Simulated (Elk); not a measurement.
Files that Elk wrote for ErAs, in atomic units. All numbers below come from DFT, PBE, all-electron APW+lo, Dirac cores, scalar-relativistic bands (Elk 11.2.3 with local patches).

```
CELL_PARAMETERS angstrom
0.00000 2.86600 2.86600
2.86600 0.00000 2.86600
2.86600 2.86600 0.00000
ATOMIC_POSITIONS crystal
Er 0.00000 0.00000 0.00000
As 0.50000 0.50000 0.50000
```

The cell comes from COD entry 9008627, which wasn't checked; take it as a given geometry.

Settings: a Γ-centred 10×10×10 k mesh, Fermi–Dirac smearing of 0.0544 eV, R·Kmax = 8 on the mean sphere radius, lmax = 10, spin-polarised from start moments Er1 up, ending with a cell moment of 2.75 μB; no run of a second program bears this one out, and levels, gaps and moments can depend on Elk's basis and start.

Where the f shell is localised, expect the real compound to differ from this run without U.

EVALCORE.OUT

```
Species :    1 (Er), atom :    1
 n =  1, l =  0, k =  1 :   -2105.786277    
 n =  2, l =  0, k =  1 :   -353.3238507    
 n =  2, l =  1, k =  1 :   -336.4856476    
 n =  2, l =  1, k =  2 :   -302.7894006    
 n =  3, l =  0, k =  1 :   -78.95982145    
 n =  3, l =  1, k =  1 :   -71.57882754    
 n =  3, l =  1, k =  2 :   -64.50168005    
 n =  3, l =  2, k =  2 :   -51.89219160    
 n =  3, l =  2, k =  3 :   -50.34584647    
 n =  4, l =  0, k =  1 :   -15.34932268    
 n =  4, l =  1, k =  1 :   -12.39959270    
 n =  4, l =  1, k =  2 :   -10.80387598    
 n =  4, l =  2, k =  2 :   -5.951439106    
 n =  4, l =  2, k =  3 :   -5.660845531    
Species :    2 (As), atom :    1
 n =  1, l =  0, k =  1 :   -430.0606261    
 n =  2, l =  0, k =  1 :   -54.12737194    
 n =  2, l =  1, k =  1 :   -48.30558369    
 n =  2, l =  1, k =  2 :   -46.96194929    
 n =  3, l =  0, k =  1 :   -6.505109643    
 n =  3, l =  1, k =  1 :   -4.549581849    
 n =  3, l =  1, k =  2 :   -4.365039644
```

LSJ.OUT

```
Expectation values are computed only over the muffin-tin
Species : 1 (Er)
 atom : 1
  L :   0.8037245742E-16  0.4883815193E-17 -0.1110595719E-14
  S :    0.000000000       0.000000000       1.330651198    
  J :   0.8037245742E-16  0.4883815193E-17   1.330651198    
Species : 2 (As)
 atom : 1
  L :   0.1799341421E-17 -0.6203046528E-18  0.2222902445E-15
  S :    0.000000000       0.000000000      0.1177408186E-01
  J :   0.1799341421E-17 -0.6203046528E-18  0.1177408186E-01
```

LINENGY.OUT

```
Species : 1 (Er), atom : 1
 APW functions :
  l = 0, energy derivative = 0 :   0.1500000000    
  l = 1, energy derivative = 0 :   0.1500000000    
  l = 2, energy derivative = 0 :   0.1500000000    
  l = 3, energy derivative = 0 :   0.1500000000    
  l = 4, energy derivative = 0 :   0.1500000000    
  l = 5, energy derivative = 0 :   0.1500000000    
  l = 6, energy derivative = 0 :   0.1500000000    
  l = 7, energy derivative = 0 :   0.1500000000    
  l = 8, energy derivative = 0 :   0.1500000000    
  l = 9, energy derivative = 0 :   0.1500000000    
  l = 10, energy derivative = 0 :   0.1500000000    
 local-orbital functions :
  l.o. = 1, l = 0, energy derivative = 0 :   0.1500000000    
  l.o. = 1, l = 0, energy derivative = 1 :   0.1500000000    
  l.o. = 2, l = 1, energy derivative = 0 :   0.1500000000    
  l.o. = 2, l = 1, energy derivative = 1 :   0.1500000000    
  l.o. = 3, l = 2, energy derivative = 0 :   0.1500000000    
  l.o. = 3, l = 2, energy derivative = 1 :   0.1500000000    
  l.o. = 4, l = 3, energy derivative = 0 :   0.1500000000    
  l.o. = 4, l = 3, energy derivative = 1 :   0.1500000000    
  l.o. = 5, l = 3, energy derivative = 0 :   0.1500000000    
  l.o. = 5, l = 3, energy derivative = 0 :   0.1985445675    
  l.o. = 6, l = 0, energy derivative = 0 :   0.1500000000    
  l.o. = 6, l = 0, energy derivative = 0 :   -1.536753026    
  l.o. = 7, l = 1, energy derivative = 0 :   0.1500000000    
  l.o. = 7, l = 1, energy derivative = 0 :  -0.5752836162    
  l.o. = 8, l = 3, energy derivative = 0 :   0.1500000000    
  l.o. = 8, l = 3, energy derivative = 1 :   0.1500000000    
  l.o. = 8, l = 3, energy derivative = 2 :   0.1500000000    
Species : 2 (As), atom : 1
 APW functions :
  l = 0, energy derivative = 0 :   0.1500000000    
  l = 1, energy derivative = 0 :   0.1500000000    
  l = 2, energy derivative = 0 :   0.1500000000    
  l = 3, energy derivative = 0 :   0.1500000000    
  l = 4, energy derivative = 0 :   0.1500000000    
  l = 5, energy derivative = 0 :   0.1500000000    
  l = 6, energy derivative = 0 :   0.1500000000    
  l = 7, energy derivative = 0 :   0.1500000000    
  l = 8, energy derivative = 0 :   0.1500000000    
  l = 9, energy derivative = 0 :   0.1500000000    
  l = 10, energy derivative = 0 :   0.1500000000    
 local-orbital functions :
  l.o. = 1, l = 0, energy derivative = 0 :   0.1500000000    
  l.o. = 1, l = 0, energy derivative = 1 :   0.1500000000    
  l.o. = 2, l = 1, energy derivative = 0 :   0.1500000000    
  l.o. = 2, l = 1, energy derivative = 1 :   0.1500000000    
  l.o. = 3, l = 2, energy derivative = 0 :   0.1500000000    
  l.o. = 3, l = 2, energy derivative = 1 :   0.1500000000    
  l.o. = 4, l = 2, energy derivative = 0 :   0.1500000000    
  l.o. = 4, l = 2, energy derivative = 0 :   -1.008009696    
  l.o. = 5, l = 0, energy derivative = 0 :   0.1500000000    
  l.o. = 5, l = 0, energy derivative = 0 :   0.1603441243    
  l.o. = 6, l = 2, energy derivative = 0 :   0.1500000000    
  l.o. = 6, l = 2, energy derivative = 1 :   0.1500000000    
  l.o. = 6, l = 2, energy derivative = 2 :   0.1500000000
```

Task: The reference level, the Fermi level, lies at 0.24365 Ha. How far below it, in eV, is the 4p3/2 level of the first atom?

Result: 300.62 eV.

Cost: the Elk run behind this (2 atoms in its input) needed 3.9 min on one thread of Intel Xeon 6975P-C (Granite Rapids). Command: `OMP_NUM_THREADS=1 elk`. The host was shared with other jobs, which can slow a run.
